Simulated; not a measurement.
LaLu2S3F3: frames of a relaxation, 4 Lu, 2 La on the 6 sites of Lu, cell and atoms relaxed

Level of theory: PBEsol, no spin polarisation, scalar-relativistic; plane waves to 420 eV (PAW set soft_2), k-mesh 4×4×2.

Positions in Å and forces in eV/Å; free energies count from the last frame, each frame in a plane-wave basis chosen at its own cell.

```
18
Lattice="-6.001 -3.465 0.000 -6.001 3.465 0.000 -2.000 -1.155 -8.396" Properties=species:S:1:pos:R:3:forces:R:3 pbc="T T T" step=1 dE=0.768eV
Lu   -5.980    1.129   -4.216   -0.177    0.047    0.167
La   -7.985   -2.362   -4.166   -0.461    0.522   -0.437
La   -4.020   -2.319   -4.221    0.449   -0.269    0.649
Lu   -7.993   -0.015   -0.013   -0.016    0.178    0.124
Lu   -4.019    0.005   -0.010    0.252   -0.174    0.168
Lu   -6.014   -3.443    0.019    0.093   -0.020    0.075
S    -5.980    1.145   -6.928   -0.046    0.055   -0.237
S    -7.984   -2.269   -6.945   -0.085   -0.142   -1.285
S    -3.976   -2.325   -6.884   -0.003    0.062   -2.268
S    -5.959    1.159   -1.422   -0.189    0.061   -0.052
S    -7.997   -2.314   -1.468    0.018    0.006    1.857
S    -3.983   -2.307   -1.423   -0.047   -0.025    1.281
F   -10.022   -1.140   -3.767   -0.699   -0.927    0.109
F    -6.002   -1.182   -3.813   -0.130    1.134    0.303
F    -7.968    2.280   -3.799    0.666   -0.543    0.219
F    -7.990   -0.004   -4.557    0.952    0.295   -0.183
F    -4.040   -0.019   -4.572   -0.606    0.838   -0.191
F    -6.006   -3.497   -4.592    0.029   -1.099   -0.299
```

```
18
Lattice="-5.999 -3.463 0.004 -5.998 3.462 0.002 -1.996 -1.152 -8.433" Properties=species:S:1:pos:R:3:forces:R:3 pbc="T T T" step=6 dE=0.000eV
Lu   -5.990    1.146   -4.205    0.001    0.000    0.001
La   -7.989   -2.317   -4.202   -0.001    0.001    0.000
La   -3.990   -2.316   -4.204   -0.001   -0.001    0.000
Lu   -7.992   -0.010    0.014    0.000    0.000    0.001
Lu   -4.004    0.008    0.012    0.001    0.001    0.000
Lu   -5.983   -3.489    0.014    0.001   -0.001    0.000
S    -5.992    1.145   -6.971    0.000    0.000   -0.002
S    -7.988   -2.311   -7.073    0.001    0.001    0.000
S    -3.985   -2.317   -7.075    0.001    0.000    0.000
S    -5.989    1.147   -1.438    0.000    0.000    0.001
S    -7.997   -2.317   -1.332   -0.001    0.001    0.000
S    -3.995   -2.323   -1.334    0.001   -0.001    0.000
F   -10.063   -1.206   -3.718   -0.001   -0.001   -0.001
F    -5.989   -1.077   -3.716   -0.001    0.001   -0.001
F    -7.915    2.258   -3.716    0.000   -0.002    0.000
F    -7.914    0.035   -4.687    0.000    0.000    0.000
F    -4.065    0.034   -4.692    0.000    0.001    0.000
F    -5.991   -3.557   -4.691    0.001    0.000    0.002
```

The PBEsol cell relaxation behind this (18 atoms in its input) took 1.9 min on 8 threads of Arm Neoverse V2, with a peak memory of 2.2 GiB. Command: `dft run input.yaml --threads 8 --pin off --max-ram 14336MiB --backend cpu --events-out ev --progress --plain --runs-dir out`. The host was shared, and the program was a development build.
